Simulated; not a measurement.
Runs of the program on MnPt. Symmetry: P4/mmm, No. 123, tetragonal system. The conventional cell has a = 2.830 Å, b = 2.830 Å, c = 3.660 Å, α = 90.00°, β = 90.00°, γ = 90.00°. Pt (site symmetry 4/mmm) is surrounded by 8 Mn at 2.71 Å and 4 Pt at 2.83 Å. Around Mn (site symmetry 4/mmm) lie 8 Pt at 2.71 Å and 4 Mn at 2.83 Å.

| task | level | cell | k mesh | cutoff (eV) | points for each segment of the path | mesh quality | gap on the mesh (eV) | pressure (GPa) | moment (μB) | relaxed volume (Å³/atom) |
| --- | --- | --- | --- | --- | --- | --- | --- | --- | --- | --- |
| single point | B3LYP | as given | 5 × 5 × 4 | 420 | - | coarse | none | (d) | 4.50 | - |
| single point | r2SCAN50 | as given | 5 × 5 × 4 | 500 | - | coarse | none | 7.3 | 4.50 | - |
| single point | HF | as given | 5 × 5 × 4 | 420 | - | coarse | none | 29.5 | 4.50 | - |
| relaxation of cell and atoms | RPBE | relaxed | 9 × 9 × 7 | 420 | - | not flagged | - | 0.0 | 4.47 | 15.56 |
| band structure | HSEsol | as given | 5 × 5 × 4 | 420 | 4 | coarse | none | 2.5 | 4.57 | - |
| relaxation of cell and atoms | HSEsol | relaxed | 5 × 5 × 4 | 420 | - | coarse | none | 0.0 | 4.70 | (b) |
| relaxation of cell and atoms | PBEsol0 | relaxed | 5 × 5 × 4 | 420 | - | coarse | none | 0.0 | 4.50 | 14.71 |
| band structure | revPBE | as given | 9 × 9 × 7 | 420 | 14 | not flagged | none | (a) | (c) | - |

Alike in all rows: potentials or basis built-in PAW; spin collinear, ferromagnetic start; smearing fermi-dirac 0.05 eV.

Question: Fill in the values left out.

Answer: (a) 8.1; (b) 14.93; (c) 4.20; (d) 15.0.

Caveats: some runs use coarse meshes; the PAW data sets come from PBE, with cores solved anew for the run's functional, which leaves a small shift of forces and pressure; the magnetic or orbital state may not be the lowest (some runs); the thresholds are loose for stress (some runs); the plane-wave basis is chosen anew once the cell has moved, so the energies of steps on either side of that aren't comparable (some runs); so large a pressure means that the cell lies far from this level's equilibrium, or that cutoff or potentials fall short (some runs); spin-orbit coupling is left out, which moves the levels of the heavy elements (some runs).

A k mesh can miss the band edges, and the runs leave out spin-orbit coupling on Pt.

A gap of «none» marks a metal or a gap under the smearing width.

Timing: 8 timed runs behind this (inputs of 2 atoms) took 5.8 to 86 s of wall time each (median 34 s), on 2 threads of various AMD EPYC and Intel Xeon processors. Of these: revPBE band structure, 5.8 s; RPBE cell relaxation, 16 s; HF single point, 29 s; r2SCAN50 single point, 39 s; PBEsol0 cell relaxation, 83 s; HSEsol band structure, 86 s. Launch command: `dft run input.yaml --threads 2 --pin off --max-ram 5632MiB --backend cpu --events-out ev --progress --plain --runs-dir out`. The times give a sense of scale, and aren't a controlled comparison. The hosts were shared, so the times are rough. The program was a development build.
